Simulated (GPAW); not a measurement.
Runs of GPAW 26.7.0 on NbC (Niobocarbide). It takes space group Fm-3m (No. 225, cubic). The conventional cell has a = 4.469 Å, b = 4.469 Å, c = 4.469 Å, α = 90.00°, β = 90.00°, γ = 90.00°. Nb (site symmetry m-3m) has 6 C at 2.23 Å as nearest neighbours. C (site symmetry m-3m) is surrounded by 6 Nb at 2.23 Å. 

| task | level | potentials or basis | spin | cell | k mesh | optimizer | fmax | max steps | convergence | older calculator (legacy_gpaw) | gap on the mesh (eV) | pressure (GPa) | V0 of scaled cells (Å³/atom) | relaxed volume (Å³/atom) | B0 (GPa) |
| --- | --- | --- | --- | --- | --- | --- | --- | --- | --- | --- | --- | --- | --- | --- | --- |
| relaxation of cell and atoms | revPBE | the program's PAW data sets (release 1.2.1) made for this functional, pw | off | relaxed | 10 × 10 × 10 | LBFGS | 0.02 eV/Å | 60 | density=1e-05 forces=0.0001 | - | none | 0.0 | - | 11.33 | - |
| equation of state | optB88-vdW | GPAW PAW data sets (gpaw-data 1.2.1), pw | off | as given | 8 × 8 × 8 | - | - | - | - | yes | - | - | (b) | - | 292 |
| band structure | LDA | the program's PAW data sets (release 1.2.1) made for this functional, pw | off | as given | 10 × 10 × 10 | - | - | - | - | - | - | -11.4 | - | - | - |
| equation of state | C09-vdW | GPAW PAW data sets (gpaw-data 1.2.1), pw | off | as given | 8 × 8 × 8 | - | - | - | - | - | - | - | 11.11 | - | (a) |
| relaxation of cell and atoms | RPBE | the program's PAW data sets (release 1.2.1) made for this functional, pw | off | relaxed | 10 × 10 × 10 | LBFGS | 0.02 eV/Å | 100 | density=1e-05 forces=0.0001 | - | none | 0.1 | - | 11.38 | - |
| band structure | PBEsol | PAW data sets generated in the run's folder for this functional, pw | SOC, no magnetisation | as given | 7 × 7 × 7 | - | - | - | - | - | - | -5.6 | - | - | - |
| band structure | RPBE | the program's PAW data sets (release 1.2.1) made for this functional, pw | off | as given | 10 × 10 × 10 | - | - | - | - | - | - | 5.9 | - | - | - |
| band structure | revPBE | the program's PAW data sets (release 1.2.1) made for this functional, pw | off | as given | 10 × 10 × 10 | - | - | - | - | - | - | 4.8 | - | - | - |

Alike in all rows: cutoff (eV) 800; smearing fermi-dirac 0.05 eV.

Question: Estimate the missing entries.

Answer: (a) 313; (b) 11.36.

Caveats: the real-space grid changes only in steps as the cell moves (some runs); the PAW data sets were made with another functional, which shifts forces and pressure a little (some runs); spin-orbit coupling was added after a scalar SCF, so levels and gaps hold it while energy, forces, pressure and moments don't (some runs); this program's spin-orbit splittings come out too wide for heavy elements (some runs).

A k mesh can miss the band edges, and rows without SOC leave out spin-orbit coupling on Nb.

A gap of «none» marks a metal or a gap under the smearing width.

Runs at the PBE level aren't shown here.

Timing: 8 timed runs behind this (inputs of 2 atoms) took 44 to 89 s of wall time each (median 57 s), on one thread of Arm Neoverse V1 or Arm Neoverse V2. For example: PBEsol band structure, 44 s; LDA band structure, 47 s; revPBE band structure, 49 s; revPBE cell relaxation, 64 s; optB88-vdW equation of state, 84 s; C09-vdW equation of state, 89 s. Each time covers all that its run computed. The hosts were shared with other jobs, which can slow a run.
